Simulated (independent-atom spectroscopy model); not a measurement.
AlCuS₂: electron backscattering and penetration

Material: AlCuS₂, density 3.494 g/cm³ (from a cell in the Crystallography Open Database). Monte Carlo simulation with 6000 electron tracks, free-atom Dirac elastic cross sections and the Joy-Luo stopping power; no straggling, secondaries or channelling.

Input settings:

```yaml
task: "sem"
elements: ["Al", "Cu", "S"]
counts: [1, 1, 2]
density: 3.494   # g/cm^3
beam_energy: [3, 30, 50]   # keV
tilt: 30   # deg
```

Beam tilt 30° from the normal.

```
beam (keV)  backscatter coefficient  mean exit energy / beam energy  depth holding 99 % of tracks (nm)  median deposition depth (nm)  radius holding 90 % of exits (nm)
         3                     0.28                            0.67                                110                            35                                 63
        30                     0.27                            0.67                               4900                          1600                               3100
        50                     0.28                            0.67                              12000                          3800                               7600
```

Run: 1.8 s of CPU time on 1 thread of Intel(R) Xeon(R) Processor @ 2.60GHz (shared host), peak memory 0.87 GiB.
